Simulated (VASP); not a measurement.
Write the native input for VASP 6.6.1 that does the following.

```
Task                   : relaxation of cell and atoms
Functional             : PBEsol
Potentials or basis    : VASP PAW PBE potentials, release 64 (Cu, O)
Cutoff                 : 600 eV
k mesh                 : 8 × 8 × 4
Occupations            : fermi-dirac, width 0.05 eV
Spin                   : no spin polarisation
Ladder                 : gaps
Further INCAR settings : ALGO = Normal; EDIFF = 1e-06; IBRION = 2; EDIFFG = -0.01; NSW = 40; ISIF = 3
```

The structure of CuO (Tenorite) lies in POSCAR:

```
CuO
1.0
    2.3446500000     -1.7134000000      0.0000000000
    2.3446500000      1.7134000000      0.0000000000
   -0.8605543552      0.0000000000      5.0594363927
Cu O
2 2
Direct
    0.4968000000      0.0032000000      0.5000000000
    0.0032000000      0.4968000000      0.0000000000
    0.4056000000      0.5714000000      0.7537000000
    0.5714000000      0.4056000000      0.2537000000
```

The input as run:

INCAR

```
SYSTEM = CuO
  PREC = Accurate
  ENCUT = 600
  EDIFF = 1E-6
  ISMEAR = -1
  SIGMA = 0.05
  LREAL = .FALSE.
  LASPH = .TRUE.
  NELM = 100
  ALGO = Normal
  ISIF = 3
  LWAVE = .FALSE.
  LCHARG = .FALSE.
  GGA = PS
  IBRION = 2
  NSW = 40
  EDIFFG = -0.01
  KPAR = 2
```

KPOINTS

```
regular mesh
0
G
  8 8 4
  0 0 0
```

Potentials or basis: VASP PAW PBE potentials, release 64 (Cu, O).

Command:

```sh
$ cat potpaw_PBE.64/Cu/POTCAR potpaw_PBE.64/O/POTCAR > POTCAR
$ mpirun -np 2 vasp_std > vasp.out
```

Results of the run:

```json
{"Relaxed volume": "10.67 Å³/atom", "Relaxed cell": "a = 2.890 Å, b = 2.890 Å, c = 5.113 Å, α = 90.36°, β = 90.36°, γ = 87.61°", "Space group after relaxing (to 0.05 Å)": "Cccm (No. 66)", "Energy gained by relaxing": "45.3 meV/atom", "Ionic steps": "32", "Pressure after relaxing": "0.0 GPa", "Largest force after relaxing": "0.007 eV/Å", "Band gap on the k mesh": "none (metal or under the smearing width)"}
```

Caveat: the PAW data sets were made with another functional, which shifts forces and pressure a little; the run has no spin polarisation; semilocal functionals often make such compounds metallic where correlation or magnetic order opens a gap, which also shifts bond lengths.

It took 6.7 min on 2 MPI ranks on AMD EPYC 9R45 96-Core Processor (Zen 5), on a shared host, peak memory 0.2 GiB a rank.
